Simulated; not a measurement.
Write the native input for the program that does the following.

```yaml
Task: single point
Functional: PBE
Potentials_or_basis: built-in PAW
Cutoff: "420 eV (not typed: the program's choice for these potentials)"
k_mesh: 7 × 7 × 3
Occupations: fermi-dirac, width 0.05 eV
Spin: no spin polarisation
```

Crystal: YBrO.

```
CELL_PARAMETERS angstrom
3.84087 0.00000 0.00000
0.00000 3.84087 0.00000
0.00000 0.00000 8.64318
ATOMIC_POSITIONS crystal
Y 0.50000 0.00000 0.86981
Y 0.00000 0.50000 0.13019
Br 0.50000 0.00000 0.32122
Br 0.00000 0.50000 0.67878
O 0.50000 0.50000 0.00000
O 0.00000 0.00000 0.00000
```

The cell comes from a database or a generator and needn't be the stable form of this composition.

These files were run (other wordings do the same):

input.yaml

```yaml
crystal:
  lattice:
    - [3.84086706, 0.0, 0.0]
    - [0.0, 3.84086706, 0.0]
    - [0.0, 0.0, 8.64318404]
  atoms:
    - { symbol: "Y", position: [0.5, 0.0, 0.86981375] }
    - { symbol: "Y", position: [0.0, 0.5, 0.13018625] }
    - { symbol: Br, position: [0.5, 0.0, 0.32122277] }
    - { symbol: Br, position: [0.0, 0.5, 0.67877723] }
    - { symbol: O, position: [0.5, 0.5, 0.0] }
    - { symbol: O, position: [0.0, 0.0, 0.0] }
hamiltonian:
  xc: pbe
  pseudopotentials: { kind: paw }
kpoints:
  mp_grid: { grid: [7, 7, 3] }
scf:
  occupations: { method: fermi_dirac, width: 0.05 }
output:
  forces: true
  stress: true
  eigenvalues: true
```

Potentials or basis: built-in PAW.

Launch:

```bash
$ dft run input.yaml --threads 2 --pin off --max-ram 5120MiB --backend cpu --events-out ev --progress --plain --runs-dir out
```

Results of the run:

```
Pressure               : 1.3 GPa
Largest force          : 0.084 eV/Å
Band gap on the k mesh : 4.53 eV, direct
```

Caveat: odd divisions of the mesh miss points on the zone boundary, where band edges often lie, so the gap on the mesh can be too wide; this functional lacks dispersion, which binds the layers, so the pressure and a relaxed spacing across them are unreliable.

It took 2.3 s on 2 threads of Arm Neoverse V1 (shared host), peak memory 0.4 GiB.
